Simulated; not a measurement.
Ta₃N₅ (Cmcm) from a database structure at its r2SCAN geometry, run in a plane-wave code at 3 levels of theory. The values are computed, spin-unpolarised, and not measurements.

The r2SCAN input:
```yaml
crystal:
  lattice:
    - [1.9361819111, -5.1301484529, 0.0]
    - [1.9361819111, 5.1301484529, 0.0]
    - [0.0, 0.0, 10.2972511978]
  atoms:
    - { symbol: Ta, position: [0.1967456575, 0.8032543425, 0.75] }
    - { symbol: Ta, position: [0.8666643494, 0.1333356506, 0.9400056497] }
    - { symbol: Ta, position: [0.1333356506, 0.8666643494, 0.0599943503] }
    - { symbol: Ta, position: [0.1333356506, 0.8666643494, 0.4400056497] }
    - { symbol: Ta, position: [0.8032543425, 0.1967456575, 0.25] }
    - { symbol: Ta, position: [0.8666643494, 0.1333356506, 0.5599943503] }
    - { symbol: "N", position: [0.0469849497, 0.9530150503, 0.881264784] }
    - { symbol: "N", position: [0.6920975666, 0.3079024334, 0.0740784341] }
    - { symbol: "N", position: [0.3079024334, 0.6920975666, 0.9259215659] }
    - { symbol: "N", position: [0.6920975666, 0.3079024334, 0.4259215659] }
    - { symbol: "N", position: [0.2369602323, 0.7630397677, 0.25] }
    - { symbol: "N", position: [0.3079024334, 0.6920975666, 0.5740784341] }
    - { symbol: "N", position: [0.0469849497, 0.9530150503, 0.618735216] }
    - { symbol: "N", position: [0.9530150503, 0.0469849497, 0.381264784] }
    - { symbol: "N", position: [0.7630397677, 0.2369602323, 0.75] }
    - { symbol: "N", position: [0.9530150503, 0.0469849497, 0.118735216] }
kpoints:
  mp_grid: { grid: [8, 8, 4] }
  band_path:
    path:
      - [0.0, 0.0, 0.0]
      - [-0.5, 0.5, 0.0]
      - [-0.2856100399, 0.7143899601, 0.0]
      - [0.2856100399, 0.2856100399, 0.0]
      - [0.0, 0.0, 0.5]
      - [0.2856100399, 0.2856100399, 0.5]
      - [-0.2856100399, 0.7143899601, 0.5]
      - [-0.5, 0.5, 0.5]
      - [0.0, 0.5, 0.0]
      - [0.140625, 0.140625, 0.0]
      - [-0.3, 0.3, 0.0]
    npoints: 1
hamiltonian:
  xc: r2scan
scf:
  occupations: { method: fixed }
  n_extra_bands: 8
output:
  forces: true
  stress: true
  eigenvalues: true
```

Main results, then, where recorded, the levels near the gap in eV from the Fermi energy (columns number the bands from 0), one row a point of the path (Γ, Y, C₀, Σ₀, Z, A₀, E₀, T, S, Σ₀–Γ (0.51), Γ–Y (0.60)):
```
Crystal: 16 atoms, lattice volume = 204.563 Å³
Symmetry: 8 space group operations
Space group: Cmcm (ITA 63)
```
```
Basis set: ecut = 500 eV, 5125 PW (Γ)
Bands: 72, of which v1, the nominal top of the filled ones, is band 64 counted from 1 (63 counted from 0)
k-points: 63 of 256
Free energy (F): -63534.412004 eV
Fermi energy:    11.673487 eV
--- Forces (eV/Å), atoms counted from 1 ---
  atom   1  Ta      0.00000      0.00202      0.00000
  atom   2  Ta      0.00000      0.00444      0.00380
  atom   3  Ta      0.00000    -0.00444    -0.00380
  atom   4  Ta      0.00000    -0.00444      0.00380
  atom   5  Ta      0.00000    -0.00202      0.00000
  atom   6  Ta      0.00000      0.00444    -0.00380
  atom   7  N       0.00000    -0.00118    -0.00546
  atom   8  N       0.00000      0.00100    -0.00090
  atom   9  N       0.00000    -0.00100      0.00090
  atom  10  N       0.00000      0.00100      0.00090
  atom  11  N       0.00000      0.00226      0.00000
  atom  12  N       0.00000    -0.00100    -0.00090
  atom  13  N       0.00000    -0.00118      0.00546
  atom  14  N       0.00000      0.00118    -0.00546
  atom  15  N       0.00000    -0.00226      0.00000
  atom  16  N       0.00000      0.00118      0.00546
--- Stress (GPa, compression-positive) ---
        0.004400       0.000000       0.000000
        0.000000       0.025282       0.000000
        0.000000       0.000000      -0.034607
  P = ⅓ Tr σ = -0.0016 GPa (-0.016 kbar)
```
```tsv
band_60	band_61	band_62	band_63	band_64	band_65	band_66
-0.851	-0.561	-0.308	-0.058	1.827	2.046	2.474
-1.032	-0.973	-0.911	-0.314	1.608	2.215	2.671
-1.491	-1.162	-0.937	-0.513	2.162	2.647	2.773
-1.491	-1.162	-0.937	-0.513	2.162	2.647	2.773
-0.762	-0.762	-0.553	-0.553	1.953	1.953	2.828
-1.213	-1.213	-1.001	-1.001	2.705	2.705	3.034
-1.213	-1.213	-1.001	-1.001	2.705	2.705	3.034
-1.252	-1.252	-0.606	-0.606	1.937	1.937	2.994
-1.129	-1.085	-0.611	-0.435	2.117	2.124	3.006
-0.989	-0.709	-0.620	0.014	2.140	2.842	2.956
-1.066	-0.852	-0.699	-0.166	1.675	2.336	2.711
```

r2SCAN gives an indirect gap of 1.59 eV, from Σ₀–Γ (0.51 of the way from Σ₀) to Y; the least direct gap is 1.84 eV at Γ–Y (0.50 of the way from Γ).

**Question.** In the first input these blocks are replaced (the band path and keys that only write files left aside):
```yaml
kpoints:
  mp_grid: { grid: [4, 4, 2] }
hamiltonian:
  xc: hse06
```
What comes out?

**Answer.**
```
Basis set: ecut = 420 eV, 4005 PW (Γ)
Bands: 72, of which v1, the nominal top of the filled ones, is band 64 counted from 1 (63 counted from 0)
k-points: 14 of 32
Exchange kernel: α = 0.2500, screened, ω = 0.2079 Å⁻¹, Wigner–Seitz truncation, v(0) = 1041.0762 eV·Å³, q-mesh 4×4×2
hybrid outer 1: dexx = +8.895e-2 eV, tail = 9.77e-5 eV
hybrid outer 2: dexx = +3.439e-6 eV, tail = 3.04e-8 eV, Δε = 1.42e-3 eV, ΔF = 6.39e-3 eV/Å
Free energy (F): -63453.125467 eV
Fermi energy:    11.254988 eV
--- Forces (eV/Å), atoms counted from 1 ---
  atom   1  Ta      0.00000      0.02131      0.00000
  atom   2  Ta      0.00000    -0.02172      0.07585
  atom   3  Ta      0.00000      0.02172    -0.07585
  atom   4  Ta      0.00000      0.02172      0.07585
  atom   5  Ta      0.00000    -0.02131      0.00000
  atom   6  Ta      0.00000    -0.02172    -0.07585
  atom   7  N       0.00000    -0.00081      0.11087
  atom   8  N       0.00000    -0.11977      0.04882
  atom   9  N       0.00000      0.11977    -0.04882
  atom  10  N       0.00000    -0.11977    -0.04882
  atom  11  N       0.00000      0.04374      0.00000
  atom  12  N       0.00000      0.11977      0.04882
  atom  13  N       0.00000    -0.00081    -0.11087
  atom  14  N       0.00000      0.00081      0.11087
  atom  15  N       0.00000    -0.04374      0.00000
  atom  16  N       0.00000      0.00081    -0.11087
--- Stress (GPa, compression-positive) ---
       -0.745791       0.000000       0.000000
        0.000000      -1.680975       0.000000
        0.000000       0.000000      -2.021879
  P = ⅓ Tr σ = -1.4829 GPa (-14.829 kbar)
```
```tsv
band_60	band_61	band_62	band_63	band_64	band_65	band_66
-0.867	-0.562	-0.338	0.000	2.538	2.757	3.219
-1.069	-1.012	-0.958	-0.292	2.301	2.954	3.401
-1.540	-1.203	-0.962	-0.501	2.872	3.373	3.497
-1.540	-1.203	-0.962	-0.501	2.872	3.373	3.497
-0.773	-0.773	-0.585	-0.585	2.661	2.661	3.599
-1.258	-1.258	-1.015	-1.015	3.431	3.431	3.796
-1.258	-1.258	-1.015	-1.015	3.431	3.431	3.796
-1.326	-1.326	-0.610	-0.610	2.646	2.646	3.767
-1.158	-1.076	-0.616	-0.426	2.825	2.833	3.807
-1.027	-0.685	-0.623	0.041	2.850	3.599	3.705
-1.110	-0.888	-0.735	-0.128	2.365	3.088	3.460
```
HSE06 gives an indirect gap of 2.26 eV, from Σ₀–Γ (0.51 of the way from Σ₀) to Y; the least direct gap is 2.48 eV at Γ–Y (0.50 of the way from Γ). The mean pressure at these positions is -1.5 GPa, compression counted positive. The stress of a hybrid is loosely converged here.

PBE0. Against the first input these blocks differ (the band path and keys that only write files left aside):
```yaml
kpoints:
  mp_grid: { grid: [4, 4, 2] }
hamiltonian:
  xc: pbe0
```

```
Basis set: ecut = 420 eV, 4005 PW (Γ)
Bands: 72, of which v1, the nominal top of the filled ones, is band 64 counted from 1 (63 counted from 0)
k-points: 14 of 32
Exchange kernel: α = 0.2500, full range, Wigner–Seitz truncation, v(0) = 11907.6601 eV·Å³, q-mesh 4×4×2
hybrid outer 1: dexx = +1.275e-1 eV, tail = 1.39e-4 eV
hybrid outer 2: dexx = +7.361e-6 eV, tail = 5.23e-8 eV, Δε = 2.24e-3 eV, ΔF = 8.05e-3 eV/Å
Free energy (F): -63439.397045 eV
Fermi energy:    10.912944 eV
--- Forces (eV/Å), atoms counted from 1 ---
  atom   1  Ta      0.00000      0.02438      0.00000
  atom   2  Ta      0.00000    -0.03740      0.07242
  atom   3  Ta      0.00000      0.03740    -0.07242
  atom   4  Ta      0.00000      0.03740      0.07242
  atom   5  Ta      0.00000    -0.02438      0.00000
  atom   6  Ta      0.00000    -0.03740    -0.07242
  atom   7  N       0.00000      0.00153      0.11608
  atom   8  N       0.00000    -0.12310      0.04974
  atom   9  N       0.00000      0.12310    -0.04974
  atom  10  N       0.00000    -0.12310    -0.04974
  atom  11  N       0.00000      0.04052      0.00000
  atom  12  N       0.00000      0.12310      0.04974
  atom  13  N       0.00000      0.00153    -0.11608
  atom  14  N       0.00000    -0.00153      0.11608
  atom  15  N       0.00000    -0.04052      0.00000
  atom  16  N       0.00000    -0.00153    -0.11608
--- Stress (GPa, compression-positive) ---
       -0.707361       0.000000       0.000000
        0.000000      -1.621062       0.000000
        0.000000       0.000000      -1.946659
  P = ⅓ Tr σ = -1.4250 GPa (-14.250 kbar)
```
```tsv
band_60	band_61	band_62	band_63	band_64	band_65	band_66
-0.891	-0.585	-0.366	0.000	3.236	3.460	3.924
-1.095	-1.034	-0.982	-0.301	2.995	3.663	4.109
-1.575	-1.224	-0.984	-0.518	3.571	4.080	4.199
-1.575	-1.224	-0.984	-0.518	3.571	4.080	4.199
-0.796	-0.796	-0.613	-0.613	3.361	3.361	4.309
-1.285	-1.285	-1.040	-1.040	4.137	4.137	4.508
-1.285	-1.285	-1.040	-1.040	4.137	4.137	4.508
-1.355	-1.355	-0.625	-0.625	3.346	3.346	4.482
-1.187	-1.105	-0.632	-0.430	3.524	3.531	4.518
-1.051	-0.698	-0.645	0.037	3.545	4.305	4.413
-1.137	-0.913	-0.762	-0.131	3.060	3.799	4.171
```

With PBE0 the valence top lies at Σ₀–Γ (0.51 of the way from Σ₀) and the conduction bottom at Y, 2.96 eV higher; the smallest vertical gap, at Γ–Y (0.50 of the way from Γ), is 3.18 eV. With the atoms held, the mean pressure is -1.4 GPa (compression positive). The stress of a hybrid is loosely converged here.

Small level splittings and stresses of the hybrids carry the error of their coarser meshes.

Totals of different functionals can't be compared.

No spin-orbit coupling is included; it can move band edges with weight on the heavy atoms by tenths of an eV.

The meshes of the hybrids are coarse, so their gaps aren't converged to the digits shown.

Wall times with 16 atoms in the input: r2SCAN single point, 11 s; PBE band structure, 21 s; PBE relaxation, 23 s; r2SCAN relaxation, 27 s; PBE0 single point, 92 s; HSE06 single point, 97 s. They ran on one NVIDIA H100 GPU, with 2 threads of AMD EPYC 7R13 (Zen 3). The times give a sense of scale, and aren't a controlled comparison. The hosts were shared, so the times are rough. The program was a development build.
